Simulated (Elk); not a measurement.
# Band table of In

```xyz
4
Lattice="3.3184 0.0000 0.0000 -1.6592 2.8738 0.0000 0.0000 0.0000 10.6537" Properties=species:S:1:pos:R:3 pbc="T T T"
In    0.0000    0.0000    0.0000
In    0.0000    1.9159    2.6634
In    0.0000    0.0000    5.3269
In    1.6592    0.9579    7.9903
```

Atom numbers follow the list: In1, In2, In3, In4.

The cell is the one relaxed in the Materials Project (mp-1184511), not relaxed further here; entries there can be hypothetical. The listed cell was then made from it by scaling, straining or moving an atom.

No spin–orbit coupling, which matters for the heavy atoms here.

All numbers below come from DFT, PBE, all-electron APW+lo, Dirac cores, scalar-relativistic bands in Elk 11.2.3 with local patches.

Sampling and basis: a Γ-centred 11×11×3 k mesh, Fermi–Dirac smearing of 0.0544 eV, R·Kmax = 8 on the mean sphere radius, lmax = 10, no spin polarisation; no run of a second program bears this one out, and levels, gaps and moments can depend on Elk's basis and start.

Path points, in fractions of the reciprocal vectors: Γ (0.000, 0.000, 0.000), M (0.500, 0.000, 0.000), K (0.333, 0.333, 0.000), A (0.000, 0.000, 0.500), L (0.500, 0.000, 0.500), H (0.333, 0.333, 0.500). Levels in eV from the Fermi level; bands 13 to 53, counted from the lowest band of the run. The gap is zero.

```
# k(1/Å) point b13 b14 b15 b16 b17 b18 b19 b20 b21 b22 b23 b24 b25 b26 b27 b28 b29 b30 b31 b32 b33 b34 b35 b36 b37 b38 b39 b40 b41 b42 b43 b44 b45 b46 b47 b48 b49 b50 b51 b52 b53
0.000 Γ -14.71 -14.67 -14.65 -14.64 -14.64 -14.63 -14.63 -14.62 -14.59 -14.59 -14.58 -14.58 -14.49 -14.49 -14.41 -14.41 -14.38 -14.38 -14.29 -14.29 -9.74 -8.28 -8.28 -4.13 -3.44 3.50 3.50 8.41 8.41 9.29 9.29 9.47 9.47 10.53 10.53 11.09 11.15 11.34 11.59 11.82 12.89
0.182 - -14.70 -14.67 -14.66 -14.64 -14.63 -14.63 -14.62 -14.61 -14.58 -14.57 -14.57 -14.56 -14.51 -14.50 -14.41 -14.41 -14.39 -14.38 -14.31 -14.29 -9.60 -8.14 -8.14 -4.02 -3.27 3.61 3.62 6.73 7.61 7.96 8.03 8.91 8.94 9.58 10.47 10.48 10.96 11.67 11.70 12.20 13.19
0.364 - -14.72 -14.68 -14.68 -14.63 -14.63 -14.60 -14.60 -14.57 -14.56 -14.55 -14.53 -14.52 -14.51 -14.51 -14.41 -14.40 -14.40 -14.38 -14.35 -14.28 -9.19 -7.72 -7.72 -3.67 -2.80 3.90 3.94 4.17 5.57 5.62 6.44 7.95 7.95 8.35 9.45 9.49 10.10 10.51 10.93 12.24 13.14
0.547 - -14.76 -14.71 -14.71 -14.65 -14.64 -14.60 -14.58 -14.58 -14.55 -14.51 -14.49 -14.48 -14.45 -14.44 -14.43 -14.39 -14.38 -14.37 -14.37 -14.27 -8.49 -7.02 -7.02 -3.08 -2.04 1.68 2.92 3.04 4.54 4.74 5.41 6.45 7.00 7.01 7.90 8.43 9.27 9.34 10.14 11.58 13.37
0.729 - -14.81 -14.75 -14.73 -14.70 -14.67 -14.62 -14.61 -14.59 -14.50 -14.49 -14.48 -14.46 -14.45 -14.38 -14.36 -14.35 -14.33 -14.33 -14.31 -14.27 -7.51 -6.04 -6.04 -2.28 -1.09 -0.57 0.72 0.86 4.26 4.62 4.75 5.44 6.26 6.26 6.49 7.88 8.78 8.80 9.37 10.90 12.44
0.911 - -14.85 -14.78 -14.75 -14.73 -14.71 -14.64 -14.64 -14.60 -14.55 -14.47 -14.45 -14.44 -14.42 -14.32 -14.32 -14.30 -14.29 -14.29 -14.27 -14.26 -6.24 -4.81 -4.79 -2.79 -1.46 -1.43 -0.82 0.43 2.25 3.56 4.13 5.79 5.79 6.22 6.77 7.59 8.46 8.61 8.87 10.31 10.94
1.093 M -14.86 -14.80 -14.74 -14.74 -14.73 -14.64 -14.64 -14.61 -14.57 -14.47 -14.45 -14.43 -14.40 -14.30 -14.30 -14.28 -14.28 -14.27 -14.26 -14.25 -4.89 -4.59 -3.54 -3.17 -3.03 -2.91 0.48 0.55 1.41 2.38 3.97 5.63 5.63 6.61 7.24 7.50 8.34 8.66 8.69 9.82 10.17
1.251 - -14.83 -14.79 -14.73 -14.72 -14.71 -14.66 -14.62 -14.59 -14.58 -14.50 -14.44 -14.43 -14.40 -14.31 -14.31 -14.29 -14.28 -14.28 -14.27 -14.25 -4.80 -4.49 -3.45 -3.05 -2.95 -2.79 0.54 0.65 1.51 2.39 2.92 4.27 4.46 7.01 7.16 7.68 8.76 9.58 9.62 9.85 10.00
1.409 - -14.78 -14.77 -14.70 -14.68 -14.67 -14.66 -14.61 -14.58 -14.57 -14.54 -14.45 -14.42 -14.41 -14.35 -14.35 -14.32 -14.31 -14.30 -14.28 -14.26 -4.51 -4.20 -3.20 -2.73 -2.69 -2.42 0.42 0.91 1.53 1.82 1.90 2.40 3.32 5.86 6.51 7.36 8.83 9.95 10.43 11.13 11.89
1.567 - -14.75 -14.72 -14.71 -14.67 -14.65 -14.63 -14.56 -14.56 -14.54 -14.54 -14.45 -14.45 -14.41 -14.40 -14.39 -14.34 -14.34 -14.31 -14.29 -14.29 -4.04 -3.71 -2.79 -2.53 -2.12 -1.84 -0.74 0.33 0.34 1.61 1.69 2.31 3.49 4.02 5.18 7.74 9.04 10.07 10.78 12.14 12.14
1.724 K -14.72 -14.72 -14.70 -14.67 -14.67 -14.60 -14.55 -14.52 -14.52 -14.48 -14.48 -14.47 -14.44 -14.44 -14.37 -14.37 -14.33 -14.31 -14.31 -14.30 -3.48 -3.14 -3.14 -2.42 -1.48 -1.06 -1.06 -1.03 -1.03 2.19 2.36 2.36 2.71 4.02 4.02 7.97 9.69 9.69 11.27 11.27 11.65
1.935 - -14.74 -14.72 -14.71 -14.66 -14.64 -14.61 -14.60 -14.59 -14.53 -14.52 -14.46 -14.44 -14.43 -14.41 -14.39 -14.38 -14.35 -14.30 -14.28 -14.28 -5.11 -3.72 -3.67 -2.18 -1.40 -0.62 -0.07 0.08 0.11 0.46 1.71 3.48 3.66 4.60 4.90 7.39 8.47 10.91 11.36 12.15 12.18
2.145 - -14.74 -14.73 -14.67 -14.67 -14.64 -14.64 -14.62 -14.58 -14.54 -14.52 -14.49 -14.46 -14.44 -14.43 -14.38 -14.38 -14.32 -14.29 -14.28 -14.28 -6.76 -5.30 -5.29 -1.73 -0.35 -0.05 0.14 0.93 1.58 1.72 2.26 5.09 5.27 5.39 6.10 6.30 7.99 12.26 12.43 13.04 13.17
2.355 - -14.73 -14.70 -14.69 -14.66 -14.66 -14.61 -14.59 -14.58 -14.54 -14.51 -14.50 -14.49 -14.49 -14.46 -14.41 -14.37 -14.34 -14.34 -14.33 -14.30 -8.07 -6.60 -6.60 -2.73 -1.60 1.76 2.12 2.89 3.52 3.52 4.12 4.89 5.30 7.03 7.30 7.90 9.10 11.63 12.10 12.24 12.60
2.566 - -14.70 -14.69 -14.67 -14.66 -14.65 -14.61 -14.58 -14.56 -14.55 -14.54 -14.54 -14.52 -14.49 -14.49 -14.43 -14.40 -14.39 -14.38 -14.35 -14.29 -9.00 -7.54 -7.53 -3.52 -2.59 3.99 4.07 4.07 4.49 5.36 5.77 6.12 6.27 9.14 9.38 9.85 10.69 10.97 11.26 11.42 11.90
2.776 - -14.70 -14.67 -14.66 -14.65 -14.64 -14.62 -14.62 -14.60 -14.58 -14.57 -14.57 -14.56 -14.51 -14.50 -14.41 -14.41 -14.39 -14.38 -14.31 -14.29 -9.56 -8.10 -8.09 -3.98 -3.22 3.65 3.66 6.59 6.91 7.82 8.15 8.15 8.45 10.18 10.18 10.65 10.90 11.66 11.74 11.96 13.07
2.987 Γ -14.71 -14.67 -14.65 -14.64 -14.64 -14.63 -14.63 -14.62 -14.59 -14.59 -14.58 -14.58 -14.49 -14.49 -14.41 -14.41 -14.38 -14.38 -14.29 -14.29 -9.74 -8.28 -8.28 -4.13 -3.44 3.50 3.50 8.41 8.41 9.29 9.29 9.47 9.47 10.53 10.53 11.09 11.15 11.34 11.59 11.82 12.89
3.134 - -14.71 -14.68 -14.64 -14.63 -14.63 -14.62 -14.62 -14.62 -14.60 -14.60 -14.59 -14.59 -14.48 -14.48 -14.43 -14.43 -14.36 -14.36 -14.30 -14.30 -9.65 -8.93 -7.45 -5.22 -2.17 1.46 5.68 8.48 8.48 8.99 8.99 9.79 9.79 10.14 10.42 10.42 11.11 11.26 11.52 11.57 13.05
3.282 A -14.70 -14.70 -14.63 -14.63 -14.62 -14.62 -14.62 -14.62 -14.61 -14.61 -14.61 -14.61 -14.45 -14.45 -14.45 -14.45 -14.32 -14.32 -14.32 -14.32 -9.38 -9.38 -6.42 -6.42 -0.44 -0.44 7.94 7.94 8.68 8.68 8.68 8.68 10.15 10.15 10.15 10.15 11.17 11.17 11.54 11.54 13.43
3.464 - -14.69 -14.69 -14.65 -14.65 -14.61 -14.61 -14.60 -14.60 -14.60 -14.60 -14.59 -14.59 -14.46 -14.46 -14.46 -14.46 -14.34 -14.34 -14.32 -14.32 -9.24 -9.24 -6.28 -6.28 -0.31 -0.31 7.06 7.06 7.95 7.95 8.01 8.01 9.19 9.19 10.25 10.25 10.52 10.52 11.59 11.59 13.42
3.646 - -14.71 -14.71 -14.65 -14.65 -14.61 -14.61 -14.58 -14.58 -14.58 -14.58 -14.54 -14.54 -14.47 -14.47 -14.45 -14.45 -14.37 -14.37 -14.31 -14.31 -8.83 -8.83 -5.87 -5.87 0.08 0.08 4.52 4.52 6.83 6.83 7.06 7.06 8.32 8.32 9.31 9.31 9.63 9.63 11.14 11.14 13.18
3.828 - -14.75 -14.75 -14.66 -14.66 -14.62 -14.62 -14.59 -14.59 -14.56 -14.56 -14.46 -14.46 -14.43 -14.43 -14.42 -14.42 -14.39 -14.39 -14.31 -14.31 -8.13 -8.13 -5.18 -5.18 0.66 0.66 2.10 2.10 4.74 4.74 5.82 5.82 8.20 8.20 8.77 8.77 8.82 8.82 10.63 10.63 11.29
4.010 - -14.79 -14.79 -14.68 -14.68 -14.66 -14.66 -14.60 -14.60 -14.57 -14.57 -14.38 -14.38 -14.38 -14.38 -14.36 -14.36 -14.36 -14.36 -14.30 -14.30 -7.14 -7.14 -4.23 -4.23 -0.35 -0.35 1.60 1.60 2.64 2.64 5.05 5.05 7.47 7.47 8.04 8.04 8.28 8.28 10.02 10.02 10.94
4.193 - -14.82 -14.82 -14.72 -14.72 -14.68 -14.68 -14.62 -14.62 -14.58 -14.58 -14.36 -14.36 -14.34 -14.34 -14.32 -14.32 -14.31 -14.31 -14.28 -14.28 -5.88 -5.88 -3.14 -3.14 -2.24 -2.24 0.38 0.38 2.90 2.90 4.56 4.56 6.13 6.13 7.57 7.57 7.86 7.86 9.60 9.60 11.77
4.375 L -14.83 -14.83 -14.74 -14.74 -14.68 -14.68 -14.63 -14.63 -14.59 -14.59 -14.35 -14.35 -14.33 -14.33 -14.30 -14.30 -14.29 -14.29 -14.27 -14.27 -4.61 -4.61 -4.03 -4.03 -1.60 -1.60 -1.15 -1.15 3.70 3.70 4.40 4.40 5.15 5.15 7.41 7.41 7.75 7.75 9.47 9.47 12.53
4.532 - -14.81 -14.81 -14.73 -14.73 -14.67 -14.67 -14.63 -14.63 -14.58 -14.58 -14.36 -14.36 -14.35 -14.35 -14.32 -14.32 -14.28 -14.28 -14.27 -14.27 -4.51 -4.51 -3.92 -3.92 -1.49 -1.49 -1.06 -1.06 3.10 3.10 3.99 3.99 5.08 5.08 6.27 6.27 9.03 9.03 10.30 10.30 12.61
4.690 - -14.77 -14.77 -14.71 -14.71 -14.65 -14.65 -14.61 -14.61 -14.56 -14.56 -14.41 -14.41 -14.38 -14.38 -14.35 -14.35 -14.30 -14.30 -14.27 -14.27 -4.23 -4.23 -3.62 -3.62 -1.18 -1.18 -0.83 -0.83 1.38 1.38 3.88 3.88 4.28 4.28 5.73 5.73 9.64 9.64 11.37 11.37 13.15
4.848 - -14.75 -14.75 -14.67 -14.67 -14.62 -14.62 -14.58 -14.58 -14.51 -14.51 -14.47 -14.47 -14.42 -14.42 -14.39 -14.39 -14.31 -14.31 -14.28 -14.28 -3.76 -3.76 -3.17 -3.17 -1.05 -1.05 -0.56 -0.56 0.25 0.25 2.14 2.14 4.79 4.79 5.85 5.85 8.31 8.31 13.58 13.58 14.02
5.006 H -14.75 -14.75 -14.66 -14.66 -14.56 -14.56 -14.56 -14.56 -14.51 -14.51 -14.50 -14.50 -14.43 -14.43 -14.41 -14.41 -14.32 -14.32 -14.28 -14.28 -3.14 -3.14 -3.07 -3.07 -1.79 -1.79 -0.05 -0.05 0.52 0.52 0.81 0.81 5.47 5.47 5.54 5.54 7.69 7.69 14.08 14.08 14.60
5.216 - -14.75 -14.75 -14.67 -14.67 -14.61 -14.61 -14.58 -14.58 -14.52 -14.52 -14.46 -14.46 -14.42 -14.42 -14.41 -14.41 -14.32 -14.32 -14.26 -14.26 -4.75 -4.75 -2.31 -2.31 -1.29 -1.29 -0.75 -0.75 1.49 1.49 1.88 1.88 4.12 4.12 6.70 6.70 8.35 8.35 12.91 12.91 14.81
5.427 - -14.73 -14.73 -14.70 -14.70 -14.63 -14.63 -14.61 -14.61 -14.51 -14.51 -14.47 -14.47 -14.44 -14.44 -14.39 -14.39 -14.33 -14.33 -14.26 -14.26 -6.39 -6.39 -3.51 -3.51 -0.08 -0.08 0.78 0.78 2.30 2.30 3.23 3.23 3.74 3.74 8.03 8.03 9.64 9.64 11.71 11.71 13.20
5.637 - -14.70 -14.70 -14.70 -14.70 -14.61 -14.61 -14.61 -14.61 -14.53 -14.53 -14.48 -14.48 -14.45 -14.45 -14.40 -14.40 -14.36 -14.36 -14.30 -14.30 -7.70 -7.70 -4.77 -4.77 0.97 0.97 2.13 2.13 2.81 2.81 5.11 5.11 5.52 5.52 8.86 8.86 11.19 11.19 11.52 11.52 11.91
5.847 - -14.69 -14.69 -14.68 -14.68 -14.61 -14.61 -14.58 -14.58 -14.56 -14.56 -14.52 -14.52 -14.47 -14.47 -14.45 -14.45 -14.37 -14.37 -14.31 -14.31 -8.64 -8.64 -5.69 -5.69 0.25 0.25 4.36 4.36 5.02 5.02 7.24 7.24 7.59 7.59 8.75 8.75 10.82 10.82 11.54 11.54 12.98
6.058 - -14.69 -14.69 -14.65 -14.65 -14.61 -14.61 -14.60 -14.60 -14.59 -14.59 -14.58 -14.58 -14.47 -14.47 -14.46 -14.46 -14.34 -14.34 -14.32 -14.32 -9.20 -9.20 -6.24 -6.24 -0.27 -0.27 6.88 6.88 7.37 7.37 8.03 8.03 9.35 9.35 9.83 9.83 10.68 10.68 11.25 11.25 13.55
6.268 A -14.70 -14.70 -14.63 -14.63 -14.62 -14.62 -14.62 -14.62 -14.61 -14.61 -14.61 -14.61 -14.45 -14.45 -14.45 -14.45 -14.32 -14.32 -14.32 -14.32 -9.38 -9.38 -6.42 -6.42 -0.44 -0.44 7.94 7.94 8.68 8.68 8.68 8.68 10.15 10.15 10.15 10.15 11.17 11.17 11.54 11.54 13.43
```

Timing: the Elk run behind this (4 atoms in its input) took 98 s (wall time) on one thread of Arm Neoverse V1. Command: `OMP_NUM_THREADS=1 elk`. The host was shared, so the time is rough.
